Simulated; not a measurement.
Runs of the program on CsAu. Symmetry: Pm-3m, No. 221, cubic system. The conventional cell has a = 4.258 Å, b = 4.258 Å, c = 4.258 Å, α = 90.00°, β = 90.00°, γ = 90.00°. Au (site symmetry m-3m) is surrounded by 8 Cs at 3.69 Å. Around Cs (site symmetry m-3m) lie 8 Au at 3.69 Å.

```csv
level,gap on the mesh (eV),pressure (GPa)
r2SCAN,1.30,0.2
PBEsol,0.89,-0.8
LDA,0.89,-2.2
PBE,(a),(b)
```

Alike in all rows: task band structure; potentials or basis all-electron LAPW, scalar-relativistic; no spin polarisation; cell as given; k mesh 6 × 6 × 6; cutoff (eV) 123; smearing fermi-dirac 0.05 eV; basis error allowed 0.001 eV/atom.

Question: Fill in the values left out.

Answer: (a) 0.97; (b) 1.0.

Caveats: spin-orbit coupling is left out, which moves the levels of the heavy elements.

A k mesh can miss the band edges, and the runs leave out spin-orbit coupling on Au, Cs.

Time and hardware: 4 timed runs behind this (inputs of 2 atoms) took 10 to 19 s of wall time each, on one thread of Intel Xeon at 2.7 GHz. The hosts were shared, so the times are rough. The program was a development build.
